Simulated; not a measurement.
Zr7N4O8 — 91Zr nuclear quadrupole resonance

Cell: a computed structure from the Materials Project (it need not be an observed phase), taken as it stands.

```
CELL_PARAMETERS angstrom
6.27444 0.00000 0.00000
-1.01074 6.21478 0.00000
-1.02500 -1.25564 6.15913
ATOMIC_POSITIONS crystal
Zr 0.40029 0.70007 0.87038
Zr 0.99545 0.00911 0.01323
Zr 0.13407 0.59982 0.31783
Zr 0.31148 0.12711 0.59230
Zr 0.70473 0.86716 0.38294
Zr 0.85747 0.38188 0.70337
Zr 0.61560 0.29167 0.14352
N 0.58029 0.17800 0.43510
N 0.67090 0.93085 0.06289
N 0.07397 0.92297 0.32467
N 0.93802 0.33806 0.07070
O 0.81752 0.56858 0.43218
O 0.57450 0.43913 0.82417
O 0.17215 0.41141 0.57330
O 0.90961 0.05802 0.68188
O 0.42473 0.58087 0.18225
O 0.42658 0.80758 0.58022
O 0.32294 0.09662 0.92312
O 0.06959 0.69082 0.88604
```

Atom numbers follow the list; atoms alike are taken as one site, whose name carries the number of the first.

Level of theory: DFT, r2SCAN, plane waves and PAW, scalar-relativistic, 500 eV cutoff, Γ-centred 4×4×4 k-points, Fermi–Dirac smearing 0.02 eV.

91Zr: I = 5/2, Q = -176.0 mb (year-2017 value). Static lattice, zero field.

**Question.** At which frequencies do the 91Zr NQR lines lie?

**Answer.** For I = 5/2 and η = 0 the lines are 3|C_Q|/20 and twice that; η pulls their ratio below 2. At large η the states mix, and weaker lines appear at sums of the main ones; lines under 5 % of the strongest are left out.

| site | atoms | V_zz (10²¹ V/m²) | C_Q (MHz) | η | line frequencies (MHz) |
| --- | --- | --- | --- | --- | --- |
| Zr1 | 1 | 9.04 | -38.5 | 0.61 | 7.77, 10.9 |
| Zr2 | 2 | 12.86 | -54.7 | 0.12 | 8.34, 16.4 |
| Zr3 | 3 | 8.63 | -36.7 | 0.58 | 7.23, 10.4 |
| Zr4 | 4 | 4.92 | -20.9 | 0.92 | 5.27, 5.61, 10.9 |
| Zr5 | 5 | 8.01 | -34.1 | 0.74 | 7.55, 9.41, 17.0 |
| Zr6 | 6 | 4.10 | -17.4 | 0.80 | 4.03, 4.76, 8.79 |
| Zr7 | 7 | 4.97 | -21.1 | 0.86 | 5.09, 5.72, 10.8 |

At this cell the r2SCAN pressure is -7 GPa, so with r2SCAN the cell would shrink if it were relaxed. The entry's cell may itself be off. Without spin–orbit coupling (the program notes it for Zr) the gradients can shift by some per cent, and by up to a factor of two, as the program warns.

The run behind this (19 atoms in its input) took 2.6 min of wall time on one thread of Intel Xeon Platinum 8375C (Ice Lake). Command: `dft run input.yaml --threads 1 --pin off --max-ram 2560MiB --backend cpu --events-out ev --progress --plain --runs-dir out`. The host was shared with other jobs. The program was a development build.
